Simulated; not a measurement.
Here is a calculation.

File input.yaml:

```yaml
crystal:
  lattice:
    - [1.147050505, -2.46702512, 0.0]
    - [1.147050505, 2.46702512, 0.0]
    - [0.0, 0.0, 4.06431074]
  atoms:
    - { symbol: Cr, position: [0.87053258, 0.12946742, 0.75] }
    - { symbol: Cr, position: [0.12946742, 0.87053258, 0.25] }
hamiltonian:
  xc: pbe
  pseudopotentials: { kind: paw }
kpoints:
  mp_grid: { grid: [13, 13, 7] }
scf:
  occupations: { method: fermi_dirac, width: 0.05 }
output:
  forces: true
  stress: true
  eigenvalues: true
  write_density: true
  write_potential: true
  elf: true
  volumetric_format: npy
```

Potentials or basis: built-in PAW.

Launch:

```sh
$ dft run input.yaml --threads 2 --pin off --max-ram 5632MiB --backend cpu --events-out ev --progress --plain --runs-dir out
```

Question: What does it give for the largest force?

Answer: 0.182 eV/Å.

Question: What does it give for the band gap on the k mesh?

Answer: None (metal or under the smearing width).

Question: What does it give for the pressure?

Answer: 7.6 GPa.

Forces in eV/Å, atoms in the order of the input:
```
Cr   0.000  0.182  0.000
Cr   0.000 -0.182  0.000
```

Caveat: the run has no spin polarisation. Spin polarisation is off, so any magnetic state and its effect on volume and gap are missing.

Timing: a run of the PBE single point behind this (2 atoms in its input) took 1.4 s of wall time on 2 threads of Intel Xeon 6975P-C (Granite Rapids), with a peak memory of 0.38 GiB. The host was shared with other jobs. The program was a development build.
